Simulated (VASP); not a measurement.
SiO2: atomic charges with LDA

The system is SiO2.

```
Si O
1.0
     4.91656    0.00000    0.00000
    -2.45828    4.25786    0.00000
     0.00000    0.00000    5.43163
Si O
3 6
Direct
  0.46880 0.00000 0.66667
  0.53120 0.53120 0.00000
  0.00000 0.46880 0.33333
  0.73144 0.14454 0.45218
  0.85546 0.58690 0.11885
  0.41310 0.26856 0.78551
  0.26856 0.41310 0.21449
  0.58690 0.85546 0.88115
  0.14454 0.73144 0.54782
```

The cell comes from a database or a generator and needn't be the stable form of this composition.

```yaml
Program: VASP 6.6.1
Task: atomic charges
Functional: LDA
Potentials_or_basis: VASP PAW LDA potentials, release 64 (Si, O)
Cutoff: 520 eV
k_mesh: 5 × 5 × 4
Occupations: gaussian, width 0.02 eV
Spin: no spin polarisation
Further_INCAR_settings: ALGO = Normal; EDIFF = 1e-07
```

```yaml
Pressure: -1.3 GPa
Largest_force: 0.034 eV/Å
Band_gap_on_the_k_mesh: 5.72 eV, indirect (least direct gap 6.03 eV)
Valence_electrons_inside_the_program's_atomic_spheres: Si 1.67; O 5.22
```

Forces on the atoms (eV/Å):
```
Si   0.019  0.000  0.000
Si  -0.010 -0.017  0.000
Si  -0.010  0.017  0.000
O   -0.017  0.029  0.003
O   -0.017 -0.030  0.003
O    0.034  0.001  0.003
O   -0.017  0.030 -0.003
O   -0.017 -0.029 -0.003
O    0.034 -0.001 -0.003
```

Stress tensor (GPa, compression positive):
```
-1.20  0.00  0.00
 0.00 -1.20  0.00
 0.00  0.00 -1.48
```

Levels at points of the mesh, in eV from the valence-band top:
```csv
k point,band 22,band 23,band 24,band 25,band 26,band 27
"(0.00, 0.00, 0.00)",-0.67,-0.31,-0.31,5.72,8.98,8.98
"(0.00, 0.00, 0.50)",-0.20,-0.20,-0.08,7.66,7.66,8.67
```

Run time: 43 s on 1 thread of Intel(R) Xeon(R) Platinum 8375C CPU @ 2.90GHz (Ice Lake) (shared host), peak memory 0.2 GiB.

Caveat: an odd mesh through Γ misses points on the zone boundary, where band edges often lie.
